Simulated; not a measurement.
## Cu2O with Ni replacing Cu: gradients before and after relaxing the atoms

Start: a supercell of Cu2O (cuprite type, Pn-3m) built from a structure deposited in the COD (the entry's cell lengths or inner coordinates differ somewhat from later room-temperature determinations), with all atoms left at the host's positions.

```cif
data_Cu31NiO16
_symmetry_space_group_name_H-M 'R-3m:H'
_symmetry_Int_Tables_number 166
_cell_length_a 12.0491
_cell_length_b 12.0491
_cell_length_c 14.7571
_cell_angle_alpha 90.000
_cell_angle_beta 90.000
_cell_angle_gamma 120.000
loop_
_atom_site_label
_atom_site_type_symbol
_atom_site_symmetry_multiplicity
_atom_site_Wyckoff_symbol
_atom_site_fract_x
_atom_site_fract_y
_atom_site_fract_z
Ni Ni 3 a 0.0000 0.0000 0.0000
Cu2 Cu 9 d 0.8333 0.6667 0.1667
Cu4 Cu 9 e 0.6667 0.8333 0.3333
Cu8 Cu 3 b 0.0000 0.0000 0.5000
Cu9 Cu 18 h 0.8333 0.9167 0.1667
Cu10 Cu 18 f 0.6667 0.5833 0.3333
Cu13 Cu 18 h 0.1667 0.0833 0.3333
Cu14 Cu 18 g 0.0000 0.7500 0.5000
O33 O 6 c 0.0000 0.0000 0.8750
O34 O 18 h 0.8333 0.6667 0.0417
O36 O 18 h 0.6667 0.8333 0.2083
O40 O 6 c 0.0000 0.0000 0.3750
```

One atom of each set is listed; the run and its k-mesh use a cell of 48 atoms with edges of 8.52, 8.52, 8.52 Å.

Level of theory: DFT, PBE, plane waves and PAW, scalar-relativistic, collinear spin, 420 eV cutoff, Γ-centred 2×2×2 k-points, Fermi–Dirac smearing 0.01 eV, cell charge +1. Start moments as typed (μB): 2 on each Ni, none on the rest.

The largest force at the start is 0.21 eV/Å. Relaxing the ions at fixed cell moves them by 0.074 Å at most (atom 10, Cu) and 0.027 Å rms.

```
site  moved (Å)              first shell before               first shell after  V_zz before (10²¹ V/m²)  η before
  Ni      0.000       2 O at 1.84 Å, angle 180°       2 O at 1.83 Å, angle 180°                     7.29      0.00
 Cu2      0.000       2 O at 1.84 Å, angle 180°       2 O at 1.84 Å, angle 180°                    -5.13      0.07
 Cu4      0.000       2 O at 1.84 Å, angle 180°       2 O at 1.85 Å, angle 180°                    -5.19      0.08
 Cu8      0.000       2 O at 1.84 Å, angle 180°       2 O at 1.85 Å, angle 180°                    -5.19      0.00
 Cu9      0.012       2 O at 1.84 Å, angle 180°  2 O at 1.84–1.85 Å, angle 180°                    -4.63      0.01
Cu10      0.074       2 O at 1.84 Å, angle 180°       2 O at 1.84 Å, angle 176°                    -4.63      0.12
Cu13      0.004       2 O at 1.84 Å, angle 180°       2 O at 1.85 Å, angle 180°                    -5.00      0.05
Cu14      0.004       2 O at 1.84 Å, angle 180°       2 O at 1.85 Å, angle 180°                    -5.07      0.04
 O33      0.017  3 Cu at 1.84 Å, 1 Ni at 1.84 Å  1 Ni at 1.83 Å, 3 Cu at 1.84 Å                    -0.62      0.00
 O34      0.006                  4 Cu at 1.84 Å             4 Cu at 1.84–1.85 Å                     0.39      0.47
```

**Question.** What are V_zz and η after the relaxation?

**Answer.** 

```json
{"site": "Ni", "V_zz after": "6.73", "η after": "0.00", "change of V_zz": "-0.56"}
{"site": "Cu2", "V_zz after": "-5.19", "η after": "0.14", "change of V_zz": "-0.06"}
{"site": "Cu4", "V_zz after": "-5.10", "η after": "0.05", "change of V_zz": "+0.09"}
{"site": "Cu8", "V_zz after": "-5.11", "η after": "0.00", "change of V_zz": "+0.08"}
{"site": "Cu9", "V_zz after": "-4.62", "η after": "0.01", "change of V_zz": "+0.01"}
{"site": "Cu10", "V_zz after": "-4.66", "η after": "0.12", "change of V_zz": "-0.03"}
{"site": "Cu13", "V_zz after": "-4.93", "η after": "0.08", "change of V_zz": "+0.07"}
{"site": "Cu14", "V_zz after": "-5.00", "η after": "0.04", "change of V_zz": "+0.07"}
{"site": "O33", "V_zz after": "-0.60", "η after": "0.00", "change of V_zz": "+0.02"}
{"site": "O34", "V_zz after": "1.10", "η after": "0.35", "change of V_zz": "+0.71"}
```

The largest change of V_zz is on O34, from 0.39 to 1.10. In per cent, |V_zz| changes by -8 on Ni, -2 to +1 on Cu (all sites that start above 2). On O34 V_xx and V_yy change places (or their axes turn by over 50°), so the two values of η hide a larger change. The table leaves out 2 of the 12 sites, with |V_zz| up to 0.10; their tensors move by 0.06 at most along any direction. The statements above cover all sites.

The defect repeats with the cell of 48 atoms, so it feels its images: sites between two images don't show the values beside a lone defect, and zeros or small values of η there can come from the images' arrangement. Cu carries a gradient in the pure host already, so the values there aren't the defect's effect alone. A uniform background compensates the cell's charge. The defect cell has no gap above 0.1 eV on its mesh, so the values can hang on the smearing and the k-mesh. Semilocal functionals underestimate gradients at Cu(I) with two or three neighbours, in Cu₂O by a fifth to nearly a half. With these PAW files V_zz is typically within 2 to 3 % of all-electron values, but misses above 10 % occur on Ni. The run lost most of its start moments on Ni; a state with other moments may lie lower.
Before: The neighbours have not yet relaxed around the defect (largest force 0.21 eV/Å), so a real crystal will differ.
After: The relaxation keeps the site symmetry -3m of the start, so the impurity can't leave its site, and an angle of 180° at it is imposed, not found; a distortion that would localise the partly filled state isn't explored.

Cost: of two timed runs behind this (inputs of 48 atoms), the shorter took 2.6 min of wall time and the longer 6.1 min, on 4 threads of Arm Neoverse V2. Launch command: `dft run input.yaml --threads 4 --pin off --max-ram 10240MiB --backend cpu --events-out ev --progress --plain --runs-dir out`. The machines were shared with other jobs. The program was a development build.
